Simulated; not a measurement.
The system is TlBi2.

```xyz
3
Lattice="5.7087 0.0000 0.0000 -2.8543 4.9438 0.0000 0.0000 0.0000 3.3938" Properties=species:S:1:pos:R:3 pbc="T T T"
Bi    0.0000    3.2959    1.6969
Bi    2.8543    1.6479    1.6969
Tl    0.0000    0.0000    0.0000
```

The cell is a database's computed one.

| Item | Value |
| --- | --- |
| Program | unnamed code |
| Task | single point |
| Functional | PBE |
| Potentials or basis | built-in PAW |
| Cutoff | 420 eV (not typed: the program's choice for these potentials) |
| k mesh | 6 × 6 × 8 |
| Occupations | fermi-dirac, width 0.05 eV |
| Spin | no spin polarisation |

On this cell: pressure 0.8 GPa; largest force under 0.003 eV/Å; band gap on the k mesh none (metal or under the smearing width).

The same run follows on a disturbed copy (atoms moved at random, drawn with an rms of 0.05 Å):

```
Bi Tl
1.0
     5.70866    0.00000    0.00000
    -2.85433    4.94385    0.00000
     0.00000    0.00000    3.39376
Bi Tl
2 1
Direct
  0.33263 0.66412 0.50011
  0.66855 0.33074 0.48753
  0.00068 0.00256 0.00350
```

Q: What changes?

A: The energy (extrapolated to zero smearing) moves by +0.5 meV/atom; pressure 0.8 GPa; largest force 0.055 eV/Å; band gap on the k mesh none (metal or under the smearing width).

Forces on the atoms (eV/Å):
```
Bi   0.025  0.020 -0.001
Bi  -0.047  0.020  0.020
Tl   0.022 -0.039 -0.019
```

Stress tensor (GPa, compression positive):
```
0.86 0.05 0.00
0.05 0.86 0.00
0.00 0.00 0.74
```

Caveats: spin-orbit coupling is left out, which moves the levels of the heavy elements.

Cost: of two timed runs behind this (PBE single point; inputs of 3 atoms), the shorter needed 4.4 s of wall time and the longer 24 s, on one thread of Intel Xeon at 2.3 GHz. Launch command: `dft run input.yaml --threads 1 --pin off --max-ram 3584MiB --backend cpu --events-out ev --progress --plain --runs-dir out`. The hosts were shared with other jobs. The program was a development build.
